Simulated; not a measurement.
# TaC: strain energy, fitted

TaC, Fm-3m, a = 4.475 Å. The program: PBE, PAW, 420 eV, Γ-centred 16×16×12 mesh on 4 atoms, Gaussian smearing 0.10 eV; no spin polarisation. Series: shear of c along a, cell held, atoms fixed by symmetry; x is the strain in per cent (engineering shear). The axes a, b, c are those of the computed cell (3.165, 3.165, 4.475 Å), along [1 1 0], [-1 1 0], [0 0 1] of the cell named above. y is the free energy over the unstrained cell, V0 = 11.205 Å³/atom. Symmetry makes y even in x.

```tsv
x (%)	y (meV/atom)
0.0	0.00
2.0	2.44
4.0	9.80
6.0	22.13
8.0	39.41
12.0	?
```

**Question.** Fit y = c2 x² + c4 x⁴ to the other rows, turn c2 into a modulus, and predict the missing energy.

**Answer.** Least squares on the rows shown. y = 0.61249 x² + 5.2136×10⁻⁵ x⁴. In eV per unit strain² c2 is 6.125; this is the shear stiffness (E = ½ C V0 γ²): 2 × 6.125 × 160.2 / (11.205) = 175 GPa. At x = 12.0 the fit asked for gives 89.28 meV/atom. The run gave 88.32 meV/atom, so the fit is 0.96 meV/atom too high, 1.1 % of the span of the series, against an rms of 0.01 meV/atom on the fitted rows. The row lies outside the fitted range. With a term in x⁶ added, a fit to the same known rows predicts 87.11 meV/atom, which misses by about as much or more on the other side: the known rows don't fix the higher terms.

Spin–orbit coupling is left out, which can shift energies with elements as heavy as these.

Cost: 6 of the runs behind this (PBE single point; inputs of 4 atoms) needed 9.2 to 34 s of wall time each (median 25 s), on one thread of Intel Xeon Platinum 8488C (Sapphire Rapids). Launch command: `dft run input.yaml --threads 1 --pin off --max-ram 2560MiB --backend cpu --events-out ev --progress --plain --runs-dir out`. The hosts were shared, so the times are rough. The program was a development build.
